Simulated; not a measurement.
**Two inputs for BN with an N vacancy**

This input was run with an electronic-structure code:

```yaml
crystal:
  lattice:
    - [7.5049186035, 0.0, 0.0]
    - [-3.7524593018, 6.4994501639, 0.0]
    - [0.0, 0.0, 7.36932017]
  atoms:
    - { symbol: B, position: [0.2222222222, 0.1111111111, 0.75], spin: 0.5 }
    - { symbol: B, position: [0.2222222222, 0.4444444444, 0.75] }
    - { symbol: B, position: [0.2222222222, 0.7777777778, 0.75] }
    - { symbol: B, position: [0.5555555556, 0.1111111111, 0.75] }
    - { symbol: B, position: [0.5555555556, 0.4444444444, 0.75] }
    - { symbol: B, position: [0.5555555556, 0.7777777778, 0.75] }
    - { symbol: B, position: [0.8888888889, 0.1111111111, 0.75], spin: 0.5 }
    - { symbol: B, position: [0.8888888889, 0.4444444444, 0.75] }
    - { symbol: B, position: [0.8888888889, 0.7777777778, 0.75], spin: 0.5 }
    - { symbol: B, position: [0.1111111111, 0.2222222222, 0.25] }
    - { symbol: B, position: [0.1111111111, 0.5555555556, 0.25] }
    - { symbol: B, position: [0.1111111111, 0.8888888889, 0.25] }
    - { symbol: B, position: [0.4444444444, 0.2222222222, 0.25] }
    - { symbol: B, position: [0.4444444444, 0.5555555556, 0.25] }
    - { symbol: B, position: [0.4444444444, 0.8888888889, 0.25] }
    - { symbol: B, position: [0.7777777778, 0.2222222222, 0.25] }
    - { symbol: B, position: [0.7777777778, 0.5555555556, 0.25] }
    - { symbol: B, position: [0.7777777778, 0.8888888889, 0.25] }
    - { symbol: "N", position: [0.0, 0.3333333333, 0.75] }
    - { symbol: "N", position: [0.0, 0.6666666667, 0.75] }
    - { symbol: "N", position: [0.3333333333, 0.0, 0.75] }
    - { symbol: "N", position: [0.3333333333, 0.3333333333, 0.75] }
    - { symbol: "N", position: [0.3333333333, 0.6666666667, 0.75] }
    - { symbol: "N", position: [0.6666666667, 0.0, 0.75] }
    - { symbol: "N", position: [0.6666666667, 0.3333333333, 0.75] }
    - { symbol: "N", position: [0.6666666667, 0.6666666667, 0.75] }
    - { symbol: "N", position: [0.0, 0.0, 0.25] }
    - { symbol: "N", position: [0.0, 0.3333333333, 0.25] }
    - { symbol: "N", position: [0.0, 0.6666666667, 0.25] }
    - { symbol: "N", position: [0.3333333333, 0.0, 0.25] }
    - { symbol: "N", position: [0.3333333333, 0.3333333333, 0.25] }
    - { symbol: "N", position: [0.3333333333, 0.6666666667, 0.25] }
    - { symbol: "N", position: [0.6666666667, 0.0, 0.25] }
    - { symbol: "N", position: [0.6666666667, 0.3333333333, 0.25] }
    - { symbol: "N", position: [0.6666666667, 0.6666666667, 0.25] }
magnetization:
  spin_polarized: true
total_charge: 2
kpoints:
  mp_grid: { grid: [2, 2, 2] }
scf:
  occupations: { method: fermi_dirac, width: 0.01 }
hamiltonian:
  xc: pbe
  pseudopotentials: { kind: paw }
output:
  forces: true
  stress: true
  populations: true
  efg:
    quadrupole_moments_barn: { B: 0.04059, "N": 0.02044 }
    contact_densities: true
```

```sh
dft run input.yaml --threads 1 --pin off --max-ram 3072MiB --backend cpu --events-out ev --progress --plain --runs-dir out
```

It converged. Of its output the block on the nuclei alone is shown, without the SCF iterations, energies, forces and stress (one atom of each set):

```
--- PAW observables at the nuclei: V_zz in 10²¹ V/m², potentials from the cell's mean, atoms counted from 1 ---
  atom   1  B  V_zz =    -2.738908   η = 0.6189   by run symmetry: allowed   C_q = -2.6881 MHz
            electrostatic potential = -319.116358 V   contact ρ = 486.881745 e/Å³   contact ρ_s (e/Å³): all electrons -0.000000, valence -0.000000
  atom   2  B  V_zz =    +2.952632   η = 0.0761   by run symmetry: allowed   C_q = +2.8979 MHz
            electrostatic potential = -320.786676 V   contact ρ = 486.910157 e/Å³   contact ρ_s (e/Å³): all electrons +0.000004, valence +0.000004
  atom   4  B  V_zz =    +2.720620   η = 0.1003   by run symmetry: allowed   C_q = +2.6702 MHz
            electrostatic potential = -320.702096 V   contact ρ = 486.791367 e/Å³   contact ρ_s (e/Å³): all electrons +0.000005, valence +0.000005
  atom  10  B  V_zz =    +2.813720   η = 0.0108   by run symmetry: allowed   C_q = +2.7616 MHz
            electrostatic potential = -321.053275 V   contact ρ = 486.825524 e/Å³   contact ρ_s (e/Å³): all electrons -0.000002, valence -0.000003
  atom  11  B  V_zz =    +2.813662   η = 0.0042   by run symmetry: allowed   C_q = +2.7615 MHz
            electrostatic potential = -321.067190 V   contact ρ = 486.824158 e/Å³   contact ρ_s (e/Å³): all electrons -0.000002, valence -0.000003
  atom  13  B  V_zz =    +2.817100   η = 0.0033   by run symmetry: allowed   C_q = +2.7649 MHz
            electrostatic potential = -321.069054 V   contact ρ = 486.825191 e/Å³   contact ρ_s (e/Å³): all electrons -0.000002, valence -0.000003
  atom  19  N  V_zz =    +1.169220   η = 0.3346   by run symmetry: allowed   C_q = +0.5779 MHz
            electrostatic potential = -510.316154 V   contact ρ = 1411.419013 e/Å³   contact ρ_s (e/Å³): all electrons -0.000005, valence -0.000006
  atom  23  N  V_zz =    +0.066790   η = 0.0000   by run symmetry: allowed   C_q = +0.0330 MHz
            electrostatic potential = -510.744155 V   contact ρ = 1411.228450 e/Å³   contact ρ_s (e/Å³): all electrons -0.000008, valence -0.000010
  atom  25  N  V_zz =    +0.152508   η = 0.0000   by run symmetry: allowed   C_q = +0.0754 MHz
            electrostatic potential = -510.766504 V   contact ρ = 1411.262453 e/Å³   contact ρ_s (e/Å³): all electrons -0.000011, valence -0.000013
  atom  27  N  V_zz =    +1.822785   η = 0.0000   by run symmetry: allowed   C_q = +0.9009 MHz
            electrostatic potential = -510.600386 V   contact ρ = 1411.672892 e/Å³   contact ρ_s (e/Å³): all electrons +0.000003, valence +0.000003
  atom  28  N  V_zz =    +1.573405   η = 0.0133   by run symmetry: allowed   C_q = +0.7776 MHz
            electrostatic potential = -510.679513 V   contact ρ = 1411.617044 e/Å³   contact ρ_s (e/Å³): all electrons +0.000007, valence +0.000008
  atom  32  N  V_zz =    +1.800453   η = 0.0000   by run symmetry: allowed   C_q = +0.8899 MHz
            electrostatic potential = -510.641566 V   contact ρ = 1411.677165 e/Å³   contact ρ_s (e/Å³): all electrons +0.000002, valence +0.000002
  atom  34  N  V_zz =    +1.786908   η = 0.0000   by run symmetry: allowed   C_q = +0.8832 MHz
            electrostatic potential = -510.649430 V   contact ρ = 1411.674165 e/Å³   contact ρ_s (e/Å³): all electrons +0.000002, valence +0.000002
```

Question: Can these gradients be trusted, and how do they compare with a run on standard settings?

Answer: Not as converged values. Against the standard input the change is `kpoints.mp_grid.grid`: [3, 3, 3] → [2, 2, 2]. A site carries the number of its first atom; V_zz in 10²¹ V/m².

```
site  atom  V_zz standard  η standard  V_zz here  η here
  B1     1          -2.73        0.62      -2.74    0.62
  B2     2           2.96        0.08       2.95    0.08
  B4     4           2.73        0.11       2.72    0.10
 B10    10           2.85        0.01       2.81    0.01
 B11    11           2.85        0.01       2.81    0.00
 B13    13           2.85        0.01       2.82    0.00
 N19    19           1.13        0.48       1.17    0.33
 N23    23          0.080        0.00      0.067    0.00
 N25    25           0.16        0.00       0.15    0.00
 N27    27           1.17        0.00       1.82    0.00
 N32    32           1.23        0.00       1.80    0.00
 N34    34           1.21        0.00       1.79    0.00
```

The largest change of V_zz is on N27, from 1.17 to 1.82. In per cent, |V_zz| changes by -1 to 0 on B (all sites that start above 2). The table leaves out 1 of the 13 sites, with |V_zz| up to 1.58; their tensors move by 0.01 at most along any direction. The statements above cover all sites. The absolute magnetisation of the cell goes from 0.2 to 0.0 μB. SCF iterations: 18 and 15. New warnings: filled band counts differ across k points, seeded moment not kept. In the changed run the k-mesh is coarser than the standard one, so its values aren't converged ones.

On the reference run: The defect repeats with the cell of 35 atoms, so it feels its images: sites between two images don't show the values beside a lone defect, and zeros or small values of η there can come from the images' arrangement. B and N carry a gradient in the pure host already, so the values there aren't the defect's effect alone. A uniform background compensates the cell's charge. The defect cell has no gap above 0.1 eV on its mesh, so the values can hang on the smearing and the k-mesh. The neighbours have not yet relaxed around the defect (largest force 1.7 eV/Å), so a real crystal will differ.

Timing: of two timed runs behind this (inputs of 35 atoms), the shorter took 30 s of wall time and the longer 65 s, on one thread of Intel Xeon at 2.6 GHz (Ice Lake). The machines were shared, so the times are rough. The program was a development build.
